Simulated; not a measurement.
Runs of the program on NbRu3. It takes space group Pm-3m (No. 221, cubic). The conventional cell has a = 3.885 Å, b = 3.885 Å, c = 3.885 Å, α = 90.00°, β = 90.00°, γ = 90.00°. Around Ru (site symmetry 4/mmm) lie 8 Ru at 2.75 Å and 4 Nb at 2.75 Å. Nb (site symmetry m-3m) is surrounded by 12 Ru at 2.75 Å. The cell comes from a database or a generator and needn't be the stable form of this composition.

```tsv
level	cutoff (eV)	gap on the mesh (eV)	pressure (GPa)
LDA	420	none	(a)
PBEsol	420	none	-6.5
r2SCAN0	500	none	(b)
r2SCAN	500	none	-2.2
PBE0	420	none	-7.7
```

Alike in all rows: task projected density of states; potentials or basis built-in PAW; no spin polarisation; cell as given; k mesh 4 × 4 × 4; smearing fermi-dirac 0.05 eV; the mesh is coarse, so values aren't converged.

Estimate the missing entries.

(a) -11.8; (b) -10.5.

Caveats: all runs use coarse meshes; the PAW data sets come from PBE, with cores solved anew for the run's functional, which leaves a small shift of forces and pressure; the density of states is complete only up to the lowest level of the last band computed; the thresholds are loose for stress (some runs).

A k mesh can miss the band edges, and the runs leave out spin-orbit coupling on Nb, Ru.

A gap of «none» marks a metal or a gap under the smearing width.

Cost: 5 timed runs behind this (inputs of 4 atoms) took 2.3 to 41 s of wall time each (median 4.9 s), on 2 threads of Arm Neoverse V1. Launch command: `dft run input.yaml --threads 2 --pin off --max-ram 5632MiB --backend cpu --events-out ev --progress --plain --runs-dir out`. The hosts were shared with other jobs. The program was a development build.
